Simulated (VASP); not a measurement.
## Li2Se: single point with r2SCAN

The system is Li2Se.

```xyz
3
Lattice="0.0000 2.8524 3.1526 2.8524 0.0000 3.1526 2.8524 2.8524 0.0000" Properties=species:S:1:pos:R:3 pbc="T T T"
Li    1.4262    1.4262    1.5763
Li    4.2786    4.2786    4.7289
Se    0.0000    0.0000    0.0000
```

The cell isn't the ideal one: strain -0.050 along x and y, +0.050 along z, atoms carried along.

```json
{
 "Program": "VASP 6.6.1",
 "Task": "single point",
 "Functional": "r2SCAN",
 "Potentials or basis": "VASP PAW PBE potentials, release 64 (Li_sv, Se)",
 "Cutoff": "520 eV",
 "k mesh": "8 × 8 × 8",
 "Occupations": "gaussian, width 0.05 eV",
 "Spin": "no spin polarisation"
}
```

```json
{
  "Band gap on the k mesh": "3.14 eV, indirect (least direct gap 4.23 eV)"
}
```

Levels at points of the mesh, in eV from the valence-band top:
```tsv
k point	band 4	band 5	band 6	band 7	band 8	band 9
(0.00, 0.00, 0.00)	-0.43	0.00	0.00	4.23	6.10	6.10
(0.50, 0.00, 0.00)	-3.22	-1.01	-0.39	5.46	6.71	6.89
(0.50, 0.50, 0.00)	-2.76	-1.33	-1.33	3.60	7.36	11.44
(0.50, 0.00, 0.50)	-2.39	-1.86	-1.83	3.14	6.81	10.37
```

Wall time 74 s on 1 thread of Intel(R) Xeon(R) Platinum 8559C (Emerald Rapids) (shared host), peak memory 0.19 GiB.

 A k mesh can miss the band edges.
